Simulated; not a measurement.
Computed with DFT PBE, scalar-relativistic, plane waves, PAW. Settings: cutoff 420 eV, Γ-centred meshes spaced at most about 0.3 Å⁻¹, and about 0.25 Å⁻¹ or finer for metals (2π included), Gaussian smearing. Spin is collinear.

These are static total energies at zero pressure.

**Question.** Order these relaxed structures of FeNiGe by energy, lowest first, with the energy over the lowest of them.
A. (parallel moments up to 2.1 μB) Space group Pm (No. 6), monoclinic, a = 4.394 Å, b = 2.688 Å, c = 6.579 Å, β = 108.8°. Ni on its first site is surrounded by 6 Ge at 2.48–2.60 Å, 1 Fe at 2.61 Å, 4 Ni at 2.69 Å and 2 Fe at 2.83–2.90 Å; around Ge on its first site lie 3 Ni at 2.37–2.48 Å, 6 Fe at 2.53–2.59 Å and 2 Ge at 2.69 Å; Ge on its second site is surrounded by 1 Ni at 2.42 Å, 4 Fe at 2.50–2.53 Å, 4 Ni at 2.59–2.60 Å and 2 Ge at 2.69 Å; around Fe on its first site lie 2 Ni at 2.46 Å, 1 Fe at 2.48 Å, 4 Ge at 2.50–2.53 Å, 3 Ni at 2.61–2.70 Å and 2 Fe at 2.69 Å; 2 more sites not described.
B. (parallel moments up to 3.0 μB) Space group P4/mmm (No. 123), tetragonal, a = 3.341 Å, c = 4.450 Å. Ge is surrounded by 2 Ni at 2.23 Å; around Fe lie 4 Ni at 2.36 Å; Ni is surrounded by 2 Ge at 2.23 Å and 4 Fe at 2.36 Å.
C. (parallel moments up to 1.9 μB) Space group P4/mmm (No. 123), tetragonal, a = 3.275 Å, c = 4.615 Å. Around Ge lie 4 Fe at 2.32 Å; Fe has 2 Ni at 2.31 Å and 4 Ge at 2.32 Å; around Ni lie 2 Fe at 2.31 Å.

**Answer.** A (0 meV/atom), B (526 meV/atom), C (783 meV/atom). Counting Ge atoms around Fe and Ni (those within 1.25 times the shortest such distance or 1.15 times the sum of covalent radii, 1.27 where that leaves under three; the shortest distance is added where it exceeds 1.18 times the sum of covalent radii; a slash parts the counts of unlike sites): A has Fe 4/6, Ni 2/6; B has Fe 8 from 3.2 Å, Ni 2; C has Fe 4, Ni 8 from 3.3 Å. Origin: A, invented, then shaken at random and relaxed again; B and C, invented. Shaken at random and relaxed again, C falls into A, 0.78 eV/atom lower, so it is a saddle point or a shallow minimum. The lowest form computed isn't among them: it has space group P6_3/mmc (No. 194), 12.3 Å³/atom, is reached from a Materials Project cell and lies 98 meV/atom below the best shown.

Another magnetic order may lie lower. Cells without such a test can be saddle points. Some structure types and database cells were kept out of the candidates from the start, so a known form may be missing.
